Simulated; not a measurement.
The system is SmC2.

```xyz
3
Lattice="-1.8866 1.8866 3.1804 1.8866 -1.8866 3.1804 1.8866 1.8866 -3.1804" Properties=species:S:1:pos:R:3 pbc="T T T"
Sm    0.0000    0.0000    0.0000
C     0.0000    0.0000    2.5347
C     0.0000    0.0000    3.8262
```

The cell comes from a database or a generator and needn't be the stable form of this composition.

Alike in all runs: program unnamed; functional PBE; potentials or basis built-in PAW; cutoff 420 eV (not typed: the program's choice for these potentials); k mesh 10 × 10 × 10; occupations fermi-dirac, width 0.05 eV.

The same cell was started in several ways:

```csv
start,free energy over the lowest (meV/atom),net moment (μB),site or absolute moments (μB),gap
no spin polarisation,1448.7,-,-,none (metal or under the smearing width)
"collinear spin, ferromagnetic start of up to 5 μB",0.0,5.59,Sm +5.30; C -0.01,none (metal or under the smearing width)
"collinear spin, random start of up to 5.1 μB",0.0,-5.59,Sm -5.30; C +0.01,none (metal or under the smearing width)
```

Allowing spin polarisation gains 1449 meV/atom. A still lower state may exist.

Caveats: without U or exact exchange the f levels are misplaced, which can close gaps and shift moments and volumes; the magnetic or orbital state may not be the lowest (some runs); spin-orbit coupling is left out, which moves the levels of the heavy elements (some runs).

Timing: 3 timed runs behind this (PBE single point; inputs of 3 atoms) took 2.8 to 65 s of wall time each, on 2 threads of Intel Xeon 6975P-C (Granite Rapids). Launch command: `dft run input.yaml --threads 2 --pin off --max-ram 5632MiB --backend cpu --events-out ev --progress --plain --runs-dir out`. The hosts were shared, and the program was a development build.
